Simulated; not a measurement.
SnS2 (Berndtite-2T):

```
Sn S
1.0
     3.63900    0.00000    0.00000
    -1.81950    3.15147    0.00000
     0.00000    0.00000    5.86800
Sn S
1 2
Direct
  0.00000 0.00000 0.00000
  0.66667 0.33333 0.75000
  0.33333 0.66667 0.25000
```

Program: an electronic-structure code. Alike in all runs: cell as given.

**Question.** Order these runs on this cell by their band gap on the k mesh, lowest first.
A. level PBEsol; potentials or basis PseudoDojo standard (PBEsol files); spin SOC, no magnetisation; k mesh 8 × 8 × 5; cutoff (eV) 980; smearing methfessel-paxton 0.15 eV
B. level PBE0; potentials or basis built-in PAW; spin off; k mesh 5 × 5 × 3; cutoff (eV) 420; smearing fermi-dirac 0.05 eV; points for each segment of the path 4
C. level r2SCAN; potentials or basis built-in PAW; spin off; k mesh 8 × 8 × 5; cutoff (eV) 500; smearing fermi-dirac 0.05 eV; points for each segment of the path 14
D. level RPBE; potentials or basis built-in PAW; spin off; k mesh 8 × 8 × 5; cutoff (eV) 420; smearing fermi-dirac 0.01 eV

**Answer.** A (1.37 eV), D (1.55 eV), C (1.78 eV), B (3.07 eV).

Caveats: spin-orbit coupling is left out, which moves the levels of the heavy elements (some runs); odd divisions of the mesh miss points on the zone boundary, where band edges often lie, so the gap on the mesh can be too wide (some runs).

A k mesh can miss the band edges, odd and even meshes differently.

Time and hardware: 4 timed runs behind this (inputs of 3 atoms) took 2.3 s to 3.2 min of wall time each, on 2 threads of various Arm Neoverse and Intel Xeon processors. For example: r2SCAN band structure, 5.4 s; PBEsol single point with spin-orbit coupling, 11 s; PBE0 band structure, 3.2 min. This isn't a like-for-like benchmark. The hosts were shared with other jobs. The program was a development build.
